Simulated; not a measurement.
**Computed properties of VIr**

```xyz
4
Lattice="2.8955 -3.3780 0.0000 2.8955 3.3780 0.0000 0.0000 0.0000 2.7960" Properties=species:S:1:pos:R:3 pbc="T T T"
V     1.6215    0.0000    0.0000
V     4.1695    0.0000    0.0000
Ir    2.8955   -1.8917    1.3980
Ir    2.8955    1.8917    1.3980
```

Atom numbers follow the list: V1, V2, Ir3, Ir4.

The geometry is COD entry 2310206, unchecked; take it as a test cell.

The magnetic state is the one reached from the start moments; no search over orders was made, so it needn't be the ground state.

No spin–orbit coupling, which matters for the heavy atoms here.

Methods: DFT, PBE, all-electron LAPW, scalar-relativistic; DFT, PBE, PAW with the program's default frozen-core files, scalar-relativistic.

For LAPW: a Γ-centred 8×8×13 k mesh, Fermi–Dirac smearing of 0.05 eV, basis error target 0.5 meV/atom, spin-polarised from start moments V1 1.5, V2 1.5 μB. PAW takes a cutoff of 420 eV at this cell. The runs share mesh, smearing and spin set-up. Values come from LAPW unless marked.

```
Moments in the spheres                            : V1 0.23, Ir3 -0.01 μB
Largest force                                     : 1.141 eV/Å on V1
Stress xx, yy, zz (compression positive)          : 2.07, 6.50, 3.37 GPa
Bader charges (from the PAW run)                  : V1 +1.12, Ir3 -1.12 e
Pressure at this cell                             : 3.98 GPa
Moment of the cell                                : 0.48 μB
Density of states at the Fermi level (0.2 eV bin) : 3.34 states/eV per cell
Volume per atom                                   : 13.67 Å³
```

Problem. Predict this quantity. Band gap.

Solution. none: bands cross the Fermi level, a metal.

Problem. Löwdin charges (with 0.67 e of the cell spilling out of the atomic basis, so their sizes and signs hang on that basis): what does the calculation give?

Solution. V1 0.22, Ir3 0.11 e.

Timing: of two timed runs behind this (inputs of 4 atoms), the shorter needed 2.5 min of wall time and the longer 18 min, on one thread (processor not recorded). The program was a development build.
